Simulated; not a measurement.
**TaS2: single points about a listed cell**

How do energy, forces, pressure and gap of TaS2 change under moves of single atoms, random distortions, further strains and shifts, swapped elements, distortions that keep the symmetry? Each case is one self-consistent run.

Computed with an electronic-structure code (DFT PBEsol, scalar-relativistic, plane waves, PAW, unless a step's input says otherwise).

1 further run of the same task is left out (set aside as unsound or not needed).

## Step 1: The structure to begin with

Symmetry: P-3m1, No. 164, trigonal system. Conventional cell: a = 3.350 Å, b = 3.350 Å, c = 5.860 Å, α = 90.00°, β = 90.00°, γ = 120.00°. Ta (site symmetry -3m) has 6 S at 2.43 Å as nearest neighbours. Around S (site symmetry 3m) lie 3 Ta at 2.43 Å.

As a file:

```xyz
3
Lattice="3.3500 0.0000 0.0000 -1.6750 2.9012 0.0000 0.0000 0.0000 5.8600" Properties=species:S:1:pos:R:3 pbc="T T T"
Ta    3.3500    0.0000    0.0000
S     0.0000    1.9341    1.4650
S     1.6750    0.9671    4.3950
```

The structure comes from the Crystallography Open Database.

## Step 2: A change within a subgroup

What differs from the listed cell: strain xx, yy, zz, yz, xz, xy = +1.7, -0.8, +9.4, -5.5, +0.0, +0.0 %; atoms moved by 0.15 Å root mean square, at most 0.18 Å.

File input.yaml:

```yaml
crystal:
  lattice:
    - [3.4063826563, 0.0, 0.0]
    - [-1.7031913281, 2.8767299333, -0.1592461511]
    - [0.0, -0.3216554, 6.412012]
  atoms:
    - { symbol: Ta, position: [0.0551543705, 0.0, 0.0] }
    - { symbol: S, position: [0.3078326048, 0.6708195802, 0.2652638654] }
    - { symbol: S, position: [0.6370130247, 0.3291804198, 0.7347361346] }
basis:
  ecutwfc: 420
kpoints:
  mp_grid: { grid: [12, 12, 6] }
hamiltonian:
  xc: pbesol
scf:
  occupations: { method: gaussian, width: 0.1 }
output:
  forces: true
  stress: true
  eigenvalues: true
```

The program printed, shortened:

```text
Warning: RAYON_NUM_THREADS=1 ignored (pool sized by the plan → 1); use --threads N
[...]
Pseudopotentials: kind: paw
Pseudopotential: Ta, paw, valence charge 13, recommended cutoff 420 eV (normal), Ta.paw
Pseudopotential: S, paw, valence charge 6, recommended cutoff 420 eV (normal), S.paw
Functional definition: PBEsol
[...]
Crystal: 3 atoms, lattice volume = 62.658 Å³
Basis set: ecut = 420 eV, 1231 PW (Γ), exchange–correlation on 48×48×90 points (8 copies of the dense FFT grid, shifted against one another)
Bands: 17, of which v1, the nominal top of the filled ones, is band 13 counted from 1 (12 counted from 0)
Symmetry: 2 space group operations
Space group: C2 (ITA 5), of the structure as read, at distance tolerance 4.0e-5 Å
k-points: 242 of 864 (time reversal used)
[...]
SCF iter   1: F=—  HF=-11578.831703 eV  |F-HF|=—  |Δ(HF+E_count)|=         —  Δρ=7.69e-3  dr2=8.70e-2  ethr=1.77e-3  ⟨swp⟩=5.1  Hψ=22681  notcnv=0
[...]
SCF iter   7: F=-11578.819374 eV  HF=-11578.819374 eV  |F-HF|=7.79e-10  |Δ(HF+E_count)|=   1.05e-8  Δρ=2.65e-6  dr2=3.64e-9  ethr=4.00e-10  ⟨swp⟩=6.0  Hψ=16680  notcnv=0
[...]
SCF converged after 7 iterations
Free energy (F): -11578.819374 eV
[...]
E sigma→0 (E₀):  -11578.813866 eV
Entropy (-TS):   -0.011016 eV (-3.672 meV/atom)
Fermi energy:    9.152859 eV
[...]
--- Forces (eV/Å), atoms counted from 1 ---
  atom   1  Ta    -1.10165108     0.00000000     0.00000000
  atom   2  S      0.55082219     0.59496283    -1.82523878
  atom   3  S      0.55082219    -0.59496283     1.82523878
[...]
--- Stress (GPa, compression-positive) ---
       -9.872743       0.000000       0.000000
        0.000000      -5.115016       6.118696
        0.000000       6.118696     -16.412319
  P = ⅓ Tr σ = -10.4667 GPa (-104.667 kbar)
--- Band table (eV; the first three rows and the last of 242) ---
  k-point 0: bands = ["-59.6485", "-26.0630", "-26.0437", "-26.0308", "-5.1769", "-3.7737", "2.5842", "6.2192", "6.2250", "7.7467", "8.0306", "8.1694", "8.7539", "9.9902", "10.5325", "11.6357", "12.4486"]
[...]
```

It took 20 s on 1 thread of an Arm CPU, shared host; peak memory 0.53 GiB.

## Step 3: One atom moved

What differs from the listed cell: atom 2 (S) moved by 0.37 Å.

File input.yaml:

```yaml
crystal:
  lattice:
    - [3.3500021206, 0.0, 0.0]
    - [-1.6750010603, 2.9011869392, 0.0]
    - [0.0, 0.0, 5.86]
  atoms:
    - { symbol: Ta, position: [0.0, 0.0, 0.0] }
    - { symbol: S, position: [0.2694540793, 0.6751528486, 0.1993959044] }
    - { symbol: S, position: [0.6666666667, 0.3333333333, 0.75] }
basis:
  ecutwfc: 420
kpoints:
  mp_grid: { grid: [12, 12, 6] }
hamiltonian:
  xc: pbesol
scf:
  occupations: { method: gaussian, width: 0.1 }
output:
  forces: true
  stress: true
  eigenvalues: true
```

The program printed:

```text
Warning: RAYON_NUM_THREADS=1 ignored (pool sized by the plan → 1); use --threads N
Engine: dft, aarch64-unknown-linux-gnu
[... 4 set-up lines as earlier in the session ...]
  exchange = pbesol_x
  correlation = pbesol_c
Crystal: 3 atoms, lattice volume = 56.953 Å³
Basis set: ecut = 420 eV, 1135 PW (Γ), exchange–correlation on 48×48×80 points (8 copies of the dense FFT grid, shifted against one another)
Bands: 17, of which v1, the nominal top of the filled ones, is band 13 counted from 1 (12 counted from 0)
Symmetry: 1 space group operations
Space group: P1 (ITA 1), of the structure as read, at distance tolerance 3.8e-5 Å
k-points: 436 of 864 (time reversal used)
Non-local potential: Ta, projectors of the file, l = 0: 3, l = 1: 2, l = 2: 2, l = 3: 1
Non-local potential: S, projectors of the file, l = 0: 2, l = 1: 2, l = 2: 2
PAW form: soft (Blöchl's): semilocal exchange-correlation on the pseudo side does not see the compensation charge
PAW frozen core: Ta, regenerated for the run's functional, and the local potential with it (the file was generated under x = pbe(κ = 0.804, μ = 0.2195149727645171), c = pbe(β = 0.06672455060314922))
PAW frozen core: S, regenerated for the run's functional, and the local potential with it (the file was generated under x = pbe(κ = 0.804, μ = 0.2195149727645171), c = pbe(β = 0.06672455060314922))
PAW one-centre angular grid: Ta, 590 points (default); XC on 64 Gauss nodes
PAW one-centre angular grid: S, 110 points (default); XC on 64 Gauss nodes
Initial density: superposition of atomic densities (neutral atoms: chi_scale 0, normalization atom), corrected by the library's trained network
Initial wavefunctions: pseudopotential atomic-orbital guess
Functional: x = pbesol(κ = 0.804, μ = 0.12345679012345678), c = pbesol(β = 0.046)
SCF iter   1: F=—  HF=-11578.089956 eV  |F-HF|=—  |Δ(HF+E_count)|=         —  Δρ=8.67e-3  dr2=5.89e-2  ethr=1.77e-3  ⟨swp⟩=5.8  Hψ=42654  notcnv=0
preconditioner: auto → LDOS  [metal: Δε(μ)=0.002 eV  Ē_g=9.304 eV  σ=0.100 eV  W_gap=0.01  n_scr=10 (ndim 8)  ℏωp=20.3 eV  f_vac=0.030  D(μ)=2.04/eV (n_scr^D=22)  β→1.0]
SCF iter   2: F=—  HF=-11578.077243 eV  |F-HF|=—  |Δ(HF+E_count)|=   1.27e-2  Δρ=3.94e-3  dr2=1.10e-2  ethr=2.36e-4  ⟨swp⟩=2.0  Hψ=15963  notcnv=0  defer=46
SCF iter   3: F=—  HF=-11578.074727 eV  |F-HF|=—  |Δ(HF+E_count)|=   2.52e-3  Δρ=1.38e-3  dr2=1.37e-3  ethr=4.40e-5  ⟨swp⟩=2.0  Hψ=11030  notcnv=0  defer=46
SCF iter   4: F=—  HF=-11578.074360 eV  |F-HF|=—  |Δ(HF+E_count)|=   3.66e-4  Δρ=4.43e-4  dr2=1.86e-4  ethr=5.48e-6  ⟨swp⟩=2.0  Hψ=10400  notcnv=0  defer=46
SCF iter   5: F=—  HF=-11578.074329 eV  |F-HF|=—  |Δ(HF+E_count)|=   3.17e-5  Δρ=1.03e-4  dr2=6.54e-6  ethr=7.46e-7  ⟨swp⟩=2.5  Hψ=10623  notcnv=0  defer=46
SCF iter   6: F=—  HF=-11578.074378 eV  |F-HF|=—  |Δ(HF+E_count)|=   4.95e-5  Δρ=3.06e-5  dr2=9.07e-7  ethr=2.61e-8  ⟨swp⟩=2.3  Hψ=11823  notcnv=0  defer=43
SCF iter   7: F=-11578.074378 eV  HF=-11578.074378 eV  |F-HF|=3.12e-8  |Δ(HF+E_count)|=   2.16e-7  Δρ=7.24e-6  dr2=5.03e-8  ethr=4.00e-10  ⟨swp⟩=5.0  Hψ=35945  notcnv=0
SCF 1 converged in 7 iterations: F = -11578.074378 eV  dr2 = 5.03e-8
SCF converged after 7 iterations
Free energy (F): -11578.074378 eV
Harris-Foulkes:  -11578.074378 eV  (|F-HF|=3.12e-8)
Internal energy: -11578.063938 eV  (E = F + TS)
E sigma→0 (E₀):  -11578.069158 eV
Entropy (-TS):   -0.010440 eV (-3.480 meV/atom)
Fermi energy:    10.596798 eV
--- Per-component energies (eV) ---
  E_band       = -192.049721
  E_kinetic    = 593.063195
  E_local      = -1612.743007  (includes V_loc(G=0)·N_el)
  E_nonlocal   = 76.921820
  E_hartree    = 631.092984
  E_xc         = -413.753364
  E_vxc        = -384.327799  (∫ρ·V_xc dr)
  E_paw        = -9442.603111  (= ΣΔE_a)
  E_vpaw       = -127.144793  (= ΣTr[D̂ρ^β])
  E_aug_tail   = 0.000135  (compensation charges beyond the density's cutoff)
  E_ewald      = -1410.380135
  E_core_change = 0.337545  (= ΣΔE_core)
  E_smearing   = -0.010440  (= −TS)
  E_closure    = 0.000000  (closes the sum)
  Σ components = -11578.074378   (vs F -11578.074378, Δ=0.00e0)
--- Forces (eV/Å), atoms counted from 1 ---
  atom   1  Ta    -2.93267811     1.63768924    -4.89841462
  atom   2  S      3.77021361    -1.65176396     6.75434937
  atom   3  S     -0.83756488     0.01408775    -1.85615809
  max |Σ_I F_I| component: 2.23e-4 eV/Å
--- Stress (GPa, compression-positive) ---
       25.236441     -12.525687      15.704171
      -12.525687      20.286387      -5.537301
       15.704169      -5.537301      29.224384
  P = ⅓ Tr σ = 24.9157 GPa (249.157 kbar)
--- Band table (eV; the first three rows and the last of 436) ---
  k-point 0: bands = ["-57.8191", "-24.6485", "-24.4217", "-24.3224", "-5.1527", "-2.4806", "3.4414", "5.0563", "5.2942", "8.6930", "9.3228", "9.5067", "10.3746", "10.9215", "11.6864", "14.6830", "15.4492"]
  k-point 1: bands = ["-57.8191", "-24.6485", "-24.4218", "-24.3224", "-5.1237", "-2.5561", "3.6276", "5.0564", "5.2977", "8.3548", "9.3009", "9.4463", "10.3626", "10.9102", "11.9263", "14.6813", "15.4892"]
  k-point 2: bands = ["-57.8191", "-24.6485", "-24.4218", "-24.3225", "-5.0618", "-2.7064", "4.0560", "5.0545", "5.3039", "7.6649", "9.2590", "9.3990", "10.3404", "10.8882", "12.2723", "14.7163", "15.6166"]
  k-point 435: bands = ["-57.8037", "-24.9501", "-24.4650", "-24.3633", "-3.4516", "-2.1837", "2.9495", "5.5691", "5.9060", "6.2447", "7.8882", "8.1765", "9.4691", "12.3701", "12.7863", "14.9456", "15.7635"]
```

Wall time 35 s (1 thread of an Arm CPU, shared host); peak memory 0.66 GiB.

Sizes of the forces (eV/Å): Ta1 5.94, S2 7.91, S3 2.04.

## Step 4: A distortion of lower symmetry

The change: strain xx, yy, zz, yz, xz, xy = +4.6, +3.0, +3.2, +0.5, +0.0, +0.0 %; atoms moved by 0.15 Å root mean square, at most 0.17 Å.

File input.yaml:

```yaml
crystal:
  lattice:
    - [3.5039682181, 0.0, 0.0]
    - [-1.751984109, 2.9876713219, 0.0158694926]
    - [0.0, 0.0320542, 6.0482232]
  atoms:
    - { symbol: Ta, position: [-0.0272940405, 0.0, 0.0] }
    - { symbol: S, position: [0.3265309092, 0.6257677781, 0.2697544541] }
    - { symbol: S, position: [0.7007631312, 0.3742322219, 0.7302455459] }
basis:
  ecutwfc: 420
kpoints:
  mp_grid: { grid: [12, 12, 6] }
hamiltonian:
  xc: pbesol
scf:
  occupations: { method: gaussian, width: 0.1 }
output:
  forces: true
  stress: true
  eigenvalues: true
```

The program printed, shortened:

```text
Warning: RAYON_NUM_THREADS=1 ignored (pool sized by the plan → 1); use --threads N
[...]
[... 4 set-up lines as earlier in the session ...]
[...]
Crystal: 3 atoms, lattice volume = 63.315 Å³
Basis set: ecut = 420 eV, 1247 PW (Γ), exchange–correlation on 48×48×90 points (8 copies of the dense FFT grid, shifted against one another)
Bands: 17, of which v1, the nominal top of the filled ones, is band 13 counted from 1 (12 counted from 0)
[... 2 set-up lines as earlier in the session ...]
k-points: 242 of 864 (time reversal used)
[...]
SCF iter   1: F=—  HF=-11579.001682 eV  |F-HF|=—  |Δ(HF+E_count)|=         —  Δρ=7.17e-3  dr2=7.65e-2  ethr=1.77e-3  ⟨swp⟩=5.1  Hψ=22602  notcnv=0
[...]
SCF iter   6: F=-11578.989442 eV  HF=-11578.989442 eV  |F-HF|=1.49e-8  |Δ(HF+E_count)|=   6.02e-7  Δρ=7.81e-6  dr2=9.95e-8  ethr=4.00e-10  ⟨swp⟩=4.1  Hψ=17464  notcnv=0
[...]
SCF converged after 6 iterations
Free energy (F): -11578.989442 eV
[...]
E sigma→0 (E₀):  -11578.984582 eV
Entropy (-TS):   -0.009719 eV (-3.240 meV/atom)
Fermi energy:    9.052360 eV
[...]
--- Forces (eV/Å), atoms counted from 1 ---
  atom   1  Ta     0.45385617    -0.00000000     0.00000000
  atom   2  S     -0.22691715     0.54336589    -1.86447534
  atom   3  S     -0.22691715    -0.54336589     1.86447534
[...]
--- Stress (GPa, compression-positive) ---
      -15.374261       0.000000       0.000000
        0.000000     -12.594350       4.130121
        0.000000       4.130121     -15.313565
  P = ⅓ Tr σ = -14.4274 GPa (-144.274 kbar)
--- Band table (eV; the first three rows and the last of 242) ---
  k-point 0: bands = ["-59.9961", "-26.3860", "-26.3837", "-26.3502", "-5.1707", "-3.5966", "2.6256", "5.7501", "5.7939", "7.9520", "8.1211", "8.1837", "8.9551", "9.5397", "9.6325", "11.7127", "12.2420"]
[...]
```

It took 21 s on 1 thread of an Arm CPU, shared host; peak memory 0.53 GiB.

Sizes of the forces (eV/Å): Ta1 0.45, S2 1.96, S3 1.96.

## Step 5: One element swapped, cell strained: Ta → Pt, first probe

What differs from the listed cell: Pt takes all sites of Ta, and lengths are scaled by 0.946 as a first guess of the size; strain xx, yy, zz, yz, xz, xy = -2.0, -2.0, -2.0, +0.0, +0.0, +0.0 %.

File input.yaml:

```yaml
crystal:
  lattice:
    - [3.1071371227, 0.0, 0.0]
    - [-1.5535685613, 2.6908596813, 0.0]
    - [0.0, 0.0, 5.4351677651]
  atoms:
    - { symbol: Pt, position: [0.0, 0.0, 0.0] }
    - { symbol: S, position: [0.3333333333, 0.6666666667, 0.25] }
    - { symbol: S, position: [0.6666666667, 0.3333333333, 0.75] }
basis:
  ecutwfc: 420
kpoints:
  mp_grid: { grid: [6, 6, 4] }
hamiltonian:
  xc: pbesol
scf:
  occupations: { method: gaussian, width: 0.1 }
output:
  forces: true
  stress: true
  eigenvalues: true
```

The program printed, shortened:

```text
Warning: RAYON_NUM_THREADS=1 ignored (pool sized by the plan → 1); use --threads N
[...]
[... 1 set-up line as earlier in the session ...]
Pseudopotential: Pt, paw, valence charge 18, recommended cutoff 420 eV (normal), Pt.paw
[... 2 set-up lines as earlier in the session ...]
[...]
Crystal: 3 atoms, lattice volume = 45.443 Å³
Basis set: ecut = 420 eV, 895 PW (Γ), exchange–correlation on 48×48×80 points (8 copies of the dense FFT grid, shifted against one another)
Bands: 19, of which v1, the nominal top of the filled ones, is band 15 counted from 1 (14 counted from 0)
Symmetry: 12 space group operations
Space group: P-3m1 (ITA 164), of the structure as read, at distance tolerance 3.6e-5 Å
k-points: 24 of 144
[...]
SCF iter   1: F=—  HF=-14153.142433 eV  |F-HF|=—  |Δ(HF+E_count)|=         —  Δρ=5.99e-3  dr2=3.05e-2  ethr=1.77e-3  ⟨swp⟩=5.2  Hψ=2315  notcnv=0
[...]
SCF iter   6: F=-14153.136627 eV  HF=-14153.136627 eV  |F-HF|=3.31e-9  |Δ(HF+E_count)|=   2.04e-7  Δρ=4.67e-6  dr2=3.48e-9  ethr=3.33e-10  ⟨swp⟩=5.5  Hψ=2032  notcnv=0
[...]
SCF converged after 6 iterations
Free energy (F): -14153.136627 eV
[...]
E sigma→0 (E₀):  -14153.136627 eV
Fermi energy:    14.870477 eV
[...]
--- Forces (eV/Å), atoms counted from 1 ---
  atom   1  Pt    -0.00000000     0.00000000     0.00000000
  atom   2  S      0.00000000     0.00000000     2.35272376
  atom   3  S     -0.00000000    -0.00000000    -2.35272376
[...]
--- Stress (GPa, compression-positive) ---
       55.986793      -0.000000       0.000000
       -0.000000      55.986793       0.000000
        0.000000       0.000000      29.557961
  P = ⅓ Tr σ = 47.1772 GPa (471.772 kbar)
--- Band table (eV; the first three rows and the last of 24) ---
  k-point 0: bands = ["-85.5022", "-39.8874", "-39.6660", "-39.6660", "-2.4918", "0.5521", "5.4148", "7.1674", "7.1674", "9.7940", "9.7940", "10.9719", "13.5068", "14.1564", "14.1564", "17.3723", "17.3723", "20.0297", "21.6783"]
[...]
```

Wall time 1.4 s (1 thread of an Arm CPU, shared host); peak memory 0.3 GiB.

## Step 6: One element swapped, cell strained: Ta → Pt

input.yaml: that of step 5 with these lines changed.

```diff
@@ -12,3 +12,3 @@
 kpoints:
-  mp_grid: { grid: [6, 6, 4] }
+  mp_grid: { grid: [12, 12, 6] }
 hamiltonian:
@@ -16,3 +16,3 @@
 scf:
-  occupations: { method: gaussian, width: 0.1 }
+  occupations: { method: gaussian, width: 0.02 }
 output:
```

The program printed, shortened:

```text
Warning: RAYON_NUM_THREADS=1 ignored (pool sized by the plan → 1); use --threads N
[...]
[... 4 set-up lines as earlier in the session ...]
[...]
Crystal: 3 atoms, lattice volume = 45.443 Å³
Basis set: ecut = 420 eV, 895 PW (Γ), exchange–correlation on 48×48×80 points (8 copies of the dense FFT grid, shifted against one another)
Bands: 19, of which v1, the nominal top of the filled ones, is band 15 counted from 1 (14 counted from 0)
[... 2 set-up lines as earlier in the session ...]
k-points: 100 of 864
[...]
SCF iter   1: F=—  HF=-14153.152887 eV  |F-HF|=—  |Δ(HF+E_count)|=         —  Δρ=6.06e-3  dr2=3.11e-2  ethr=1.77e-3  ⟨swp⟩=6.1  Hψ=10395  notcnv=0
[...]
SCF iter   6: F=-14153.146918 eV  HF=-14153.146918 eV  |F-HF|=3.37e-9  |Δ(HF+E_count)|=   2.07e-7  Δρ=4.65e-6  dr2=3.40e-9  ethr=3.33e-10  ⟨swp⟩=5.1  Hψ=8374  notcnv=0
[...]
SCF converged after 6 iterations
Free energy (F): -14153.146918 eV
[...]
E sigma→0 (E₀):  -14153.146918 eV
Fermi energy:    14.704954 eV
[...]
--- Forces (eV/Å), atoms counted from 1 ---
  atom   1  Pt    -0.00000000     0.00000000     0.00000000
  atom   2  S      0.00000000     0.00000000     2.36176627
  atom   3  S     -0.00000000    -0.00000000    -2.36176627
[...]
--- Stress (GPa, compression-positive) ---
       55.771021      -0.000000       0.000000
       -0.000000      55.771021       0.000000
        0.000000       0.000000      29.568495
  P = ⅓ Tr σ = 47.0368 GPa (470.368 kbar)
--- Band table (eV; the first three rows and the last of 100) ---
  k-point 0: bands = ["-85.5018", "-39.8894", "-39.6645", "-39.6645", "-2.4936", "0.5495", "5.4134", "7.1673", "7.1673", "9.7938", "9.7938", "10.9700", "13.5038", "14.1538", "14.1538", "17.3706", "17.3706", "20.0281", "21.6764"]
[...]
```

Run time: 4.4 s. Hardware: 1 thread of an Arm CPU, shared host; peak memory 0.35 GiB.

## Step 7: A change within the space group

What differs from the listed cell: strain xx, yy, zz, yz, xz, xy = +1.9, +1.9, +4.9, +0.0, +0.0, +0.0 %; atoms moved by 0.10 Å root mean square, at most 0.12 Å.

File input.yaml:

```yaml
crystal:
  lattice:
    - [3.4132836607, 0.0, 0.0]
    - [-1.7066418303, 2.9559903605, 0.0]
    - [0.0, 0.0, 6.1464954]
  atoms:
    - { symbol: Ta, position: [0.0, 0.0, 0.0] }
    - { symbol: S, position: [0.3333333333, 0.6666666667, 0.2290999169] }
    - { symbol: S, position: [0.6666666667, 0.3333333333, 0.7709000831] }
basis:
  ecutwfc: 420
kpoints:
  mp_grid: { grid: [15, 15, 8] }
hamiltonian:
  xc: pbesol
scf:
  occupations: { method: gaussian, width: 0.1 }
output:
  forces: true
  stress: true
  eigenvalues: true
  populations: true
```

The program printed, shortened:

```text
Warning: RAYON_NUM_THREADS=1 ignored (pool sized by the plan → 1); use --threads N
[...]
[... 4 set-up lines as earlier in the session ...]
[...]
Crystal: 3 atoms, lattice volume = 62.016 Å³
Basis set: ecut = 420 eV, 1221 PW (Γ), exchange–correlation on 48×48×90 points (8 copies of the dense FFT grid, shifted against one another)
Bands: 17, of which v1, the nominal top of the filled ones, is band 13 counted from 1 (12 counted from 0)
[... 1 set-up line as earlier in the session ...]
Space group: P-3m1 (ITA 164), of the structure as read, at distance tolerance 4.0e-5 Å
k-points: 192 of 1800
[...]
SCF iter   1: F=—  HF=-11579.396429 eV  |F-HF|=—  |Δ(HF+E_count)|=         —  Δρ=6.42e-3  dr2=4.42e-2  ethr=1.77e-3  ⟨swp⟩=5.6  Hψ=18539  notcnv=0
[...]
SCF converged after 6 iterations
Free energy (F): -11579.386884 eV
[...]
E sigma→0 (E₀):  -11579.382058 eV
Entropy (-TS):   -0.009651 eV (-3.217 meV/atom)
Fermi energy:    9.354171 eV
[...]
--- Forces (eV/Å), atoms counted from 1 ---
  atom   1  Ta     0.00000000    -0.00000000     0.00000000
  atom   2  S     -0.00000000    -0.00000000     1.44845245
  atom   3  S      0.00000000     0.00000000    -1.44845245
[...]
--- Stress (GPa, compression-positive) ---
        1.120322       0.000000      -0.000000
        0.000000       1.120322      -0.000000
       -0.000000      -0.000000       9.802136
  P = ⅓ Tr σ = 4.0143 GPa (40.143 kbar)
--- Band table (eV; the first three rows and the last of 192) ---
  k-point 0: bands = ["-59.4147", "-25.9158", "-25.9158", "-25.9084", "-5.7115", "-3.6898", "2.7293", "4.7536", "4.7536", "7.7009", "8.3364", "8.3364", "9.1866", "9.1866", "9.8976", "13.6513", "13.6513"]
[...]
--- Löwdin populations: 3 sites ---
  site symbol       q [e]
     0     Ta     12.4391
     1      S      6.1801
     2      S      6.1801
  spilling = 0.008027 (of n_electrons = 25.000000)
```

It took 12 s on 1 thread of an Arm CPU, shared host; peak memory 0.43 GiB.

Site by site:

```
atom  Löwdin electrons
 Ta1             12.44
  S2              6.18
  S3              6.18
```

The Löwdin counts miss 0.20 of the 25 electrons, which the atomic orbitals do not span, so they are no charges.

(Part 1 of 2 ends here.)
